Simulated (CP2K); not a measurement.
**Sn2Pt in CP2K: convergence with eps scf**

Input of the first run (eps scf 1.0E-3); the others differ in this setting and in those tied to it:

sn2pt_converge.inp

```
&GLOBAL
  PROJECT sn2pt_converge
  RUN_TYPE ENERGY_FORCE
  PRINT_LEVEL LOW
&END GLOBAL
&FORCE_EVAL
  METHOD QS
  STRESS_TENSOR ANALYTICAL
  &DFT
    BASIS_SET_FILE_NAME BASIS_MOLOPT_UZH
    POTENTIAL_FILE_NAME GTH_POTENTIALS
    &MGRID
      CUTOFF 450
      REL_CUTOFF 60
      NGRIDS 5
    &END MGRID
    &QS
      METHOD GPW
      EPS_DEFAULT 1.0E-9
    &END QS
    &KPOINTS
      SCHEME MONKHORST-PACK 6 6 6
      GAMMA_CENTERED T
      SYMMETRY T
      SYMMETRY_BACKEND SPGLIB
    &END KPOINTS
    &SCF
      SCF_GUESS ATOMIC
      EPS_SCF 1.0E-3
      MAX_SCF 100
      ADDED_MOS 15
      CHOLESKY OFF
      EPS_EIGVAL 1.0E-7
      &DIAGONALIZATION ON
        ALGORITHM STANDARD
      &END DIAGONALIZATION
      &MIXING ON
        METHOD BROYDEN_MIXING
        ALPHA 0.4
        BETA 1.5
        NBUFFER 8
      &END MIXING
      &SMEAR ON
        METHOD FERMI_DIRAC
        ELECTRONIC_TEMPERATURE [K] 580.226
      &END SMEAR
    &END SCF
    &XC
      &XC_FUNCTIONAL BLYP
      &END XC_FUNCTIONAL
    &END XC
    &PRINT
      &KPOINTS ON
      &END KPOINTS
      &MULLIKEN ON
      &END MULLIKEN
      &MO ON
        ENERGIES T
        OCCUPATION_NUMBERS T
        &EACH
          QS_SCF 0
        &END EACH
        ADD_LAST NUMERIC
      &END MO
    &END PRINT
  &END DFT
  &SUBSYS
    &CELL
      ABC 4.5431610691 4.5431610691 4.5431610691
      ALPHA_BETA_GAMMA 59.9999999995 59.9999999993 59.9999999993
      PERIODIC XYZ
    &END CELL
    &COORD
      SCALED
      Pt  0.0000000000 0.0000000000 0.0000000000
      Sn  0.7500000000 0.7500000000 0.7500000000
      Sn  0.2500000000 0.2500000000 0.2500000000
    &END COORD
    &KIND Pt
      BASIS_SET TZVP-MOLOPT-PBE-GTH-q18
      POTENTIAL GTH-PBE-q18
    &END KIND
    &KIND Sn
      BASIS_SET TZVP-MOLOPT-PBE-GTH-q4
      POTENTIAL GTH-PBE-q4
    &END KIND
    &PRINT
      &ATOMIC_COORDINATES ON
      &END ATOMIC_COORDINATES
      &CELL ON
      &END CELL
    &END PRINT
  &END SUBSYS
  &PRINT
    &FORCES ON
    &END FORCES
    &STRESS_TENSOR ON
    &END STRESS_TENSOR
  &END PRINT
&END FORCE_EVAL
```

Potentials or basis: GTH_POTENTIALS Pt GTH-PBE-q18, Sn GTH-PBE-q4; TZVP-MOLOPT-PBE-GTH basis.

Command:

```console
$ OMP_NUM_THREADS=1 cp2k.psmp -i sn2pt_converge.inp -o sn2pt_converge.out
```

Hardware: 1 thread of Intel(R) Xeon(R) Platinum 8488C (Sapphire Rapids), on a shared host.

| eps scf | energy less the tightest run, at zero smearing (meV/atom) | SCF cycles | CPU time (s) | peak memory (GiB) |
| --- | --- | --- | --- | --- |
| 1.0E-3 | 0.00 | 8 | 23 | 0.39 |
| 1.0E-4 | 0.00 | 12 | 31 | 0.39 |
| 1.0E-5 | 0.00 | 14 | 35 | 0.4 |
| 1.0E-6 | 0.00 | 16 | 39 | 0.39 |
| 1.0E-7 | 0.00 | 18 | 43 | 0.4 |
| 1.0E-8 | 0.00 | 19 | 45 | 0.4 |

Against the tightest run, the energy stays within 1 meV/atom from 1.0E-3 on. The tightest run that finished is the yardstick and may itself not be fully converged.

 The run has no spin-orbit coupling, so splittings on Pt are missing.
